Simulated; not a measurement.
## CuI: pressure and gap against volume

A database entry relaxed whole under r2SCAN (P6_3mc):

```yaml
crystal:
  lattice:
    - [4.24497, 0.00000, 0.00000]
    - [-2.12249, 3.67625, 0.00000]
    - [0.00000, 0.00000, 6.99816]
  atoms:
    - { symbol: Cu, position: [0.33333, 0.66667, 0.00653] }
    - { symbol: Cu, position: [0.66667, 0.33333, 0.50653] }
    - { symbol: I, position: [0.33333, 0.66667, 0.37847] }
    - { symbol: I, position: [0.66667, 0.33333, 0.87847] }
```

The cell was scaled uniformly, its shape held, and the atoms relaxed at each volume with plane-wave PAW DFT (r2SCAN, 500 eV, 12×12×4 Γ-centred mesh, fermi-dirac occupations of width 0.020 eV; no spin, no spin-orbit coupling). One row is withheld.

```
volume (Å³/atom)  energy over the lowest (meV/atom)  pressure (GPa)  gap over mesh and path (eV)
          25.664                               14.9            3.13                        1.915
          26.210                                6.3            1.95                        1.844
          26.757                                1.5            0.90                        1.778
          27.303                                0.0           -0.02                        1.714
          27.849                                1.5           -0.84                        1.654
          28.395                                  ?               ?                            ?
          28.941                               12.0           -2.20                        1.545
```

**Question.** Fit the pressures of the other rows to the third-order Birch-Murnaghan form.

**Answer.** With f = [(V₀/V)^(2/3) − 1]/2 and P = 3B₀f(1 + 2f)^(5/2)[1 + 3(B₀′ − 4)f/2], least squares gives V₀ = 27.29 Å³ an atom, B₀ = 43.6 GPa and B₀′ = 5.2; the rows miss the fit by less than 0.01 GPa. The slope of the energies differs from these pressures by less than 0.05 GPa.

**Question.** How does the gap move with volume?

**Answer.** A parabola in ln(V/V₀) through the other rows has the slope dE_g/d ln V = -3.1 eV at V₀, so by B₀ the gap moves by +71 meV a GPa at this fixed shape: it widens under pressure.

**Question.** What does the withheld row hold?

**Answer.** The fit gives -1.56 GPa at 28.395 Å³; the run gave -1.56 GPa and 5.6 meV an atom. Its gap is 1.598 eV, against 1.598 eV from the parabola.

Caveats: the shape of the cell was held, so B₀ is an upper bound where the axes differ in stiffness; 0 K, fixed nuclei; the symmetry was kept, and this need not be the phase that is stable at 0 K; one mesh for all volumes; r2SCAN gaps lie as a rule under measured ones; the slope of the gap can be off by tens of per cent, more where shallow d levels or spin-orbit coupling act on the edges; the relaxed cell lies far from the entry, by an error of the functional or of the entry; no spin-orbit coupling, which narrows gaps of heavier elements; pressure is positive in compression.

Run times: 8 timed runs behind this (inputs of 4 atoms) took 32 to 65 s of wall time each (median 56 s), on 2 threads of AMD EPYC 9R14 (Zen 4). Launch command: `dft run input.yaml --threads 2 --pin off --max-ram 5632MiB --backend cpu --events-out ev --progress --plain --runs-dir out`. The hosts were shared, and the program was a development build.
